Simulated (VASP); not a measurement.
YHg:

```xyz
2
Lattice="3.6800 0.0000 0.0000 0.0000 3.6800 0.0000 0.0000 0.0000 3.6800" Properties=species:S:1:pos:R:3 pbc="T T T"
Hg    0.0000    0.0000    0.0000
Y     1.8400    1.8400    1.8400
```

* Program: VASP 6.6.1
* Task: relaxation of cell and atoms
* Functional: PBE
* Potentials or basis: VASP PAW PBE potentials, release 64 (Hg, Y_sv)
* Cutoff: 600 eV
* k mesh: 7 × 7 × 7
* Occupations: fermi-dirac, width 0.05 eV
* Spin: no spin polarisation

At the start: pressure 2.7 GPa; volume 24.92 Å³/atom.

Where does the relaxation end?

Over 3 steps the energy falls by 7.7 meV/atom and the volume is 25.87 Å³/atom (+3.8 %); space group Pm-3m (No. 221, to 0.05 Å).

Step by step:
```csv
step,energy change (eV),largest force (eV/Å),pressure (GPa),volume (Å³)
1,0.0000,0.0000,2.70,49.84
2,-0.0100,0.0000,-1.43,52.93
3,-0.0154,0.0000,0.00,51.73
```

Final structure:
```cif
data_structure
_symmetry_space_group_name_H-M 'P 1'
_symmetry_Int_Tables_number 1
_cell_length_a 3.7262
_cell_length_b 3.7262
_cell_length_c 3.7262
_cell_angle_alpha 90.000
_cell_angle_beta 90.000
_cell_angle_gamma 90.000
_cell_volume 51.73
loop_
_atom_site_label
_atom_site_type_symbol
_atom_site_fract_x
_atom_site_fract_y
_atom_site_fract_z
_atom_site_occupancy
Hg1 Hg 0.00000 0.00000 0.00000 1
Y1 Y 0.50000 0.50000 0.50000 1
```

The PBE cell relaxation behind this (2 atoms in its input) took 30 s (wall time) on one MPI rank of AMD EPYC 9R45 (Zen 5). Launch command: `mpirun -np 1 vasp_std > vasp.out`. The host was shared with other jobs.
